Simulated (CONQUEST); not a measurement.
The system is GaP.

```
CELL_PARAMETERS angstrom
3.84172 0.00000 0.00000
0.00000 6.33293 0.00000
0.00000 0.00000 6.65405
ATOMIC_POSITIONS crystal
Ga 0.01186 0.00722 0.67284
Ga 0.51186 0.00722 0.17284
Ga 0.49752 0.49551 0.83829
Ga 0.99752 0.49551 0.33829
P 0.49664 0.37193 0.16984
P 0.99664 0.37193 0.66984
P 0.49564 0.87401 0.83560
P 0.99564 0.87401 0.33560
```

The cell comes from a database or a generator and needn't be the stable form of this composition.

The cell isn't the ideal one: atoms moved at random, drawn with an rms of 0.05 Å.

Base run:

| Property | Result |
| --- | --- |
| Program | CONQUEST 1.3 |
| Functional | PBE |
| Potentials or basis | PseudoDojo NC PBE, DZP, multi-site functions of range 3 bohr, grid cutoff 120 Ha |
| k mesh | 7 × 4 × 4 |
| Occupations | fermi-dirac, width 0.05 eV |
| Spin | no spin polarisation |

Its results: band gap on the k mesh 1.48 eV; pressure 5.1 GPa; largest force 1.455 eV/Å.

The run is repeated on the same cell with these changes: potentials or basis from PseudoDojo NC PBE, DZP, multi-site functions of range 3 bohr, grid cutoff 120 Ha to PseudoDojo NC PBE, SZP, grid cutoff 120 Ha. What comes out?

Band gap on the k mesh 1.33 eV; pressure 6.9 GPa; largest force 1.099 eV/Å.

Caveats: the box holds several primitive cells, so bands are folded and the points are those of the box's own zone; the basis of atomic orbitals isn't converged, which shifts pressures, moduli and gaps; multi-site functions contract the basis, which raises the energy a little and makes forces and stress less exact (some runs); the atomic basis is small (some runs); an odd mesh through Γ misses points on the zone boundary, where band edges often lie (some runs).

Timing: of two timed runs behind this (PBE single point), the shorter took 34 s of wall time and the longer 68 s, on one thread of AMD EPYC 9R45 (Zen 5). Launch command of the longer: `OMP_NUM_THREADS=1 Conquest`. The hosts were shared, so the times are rough.
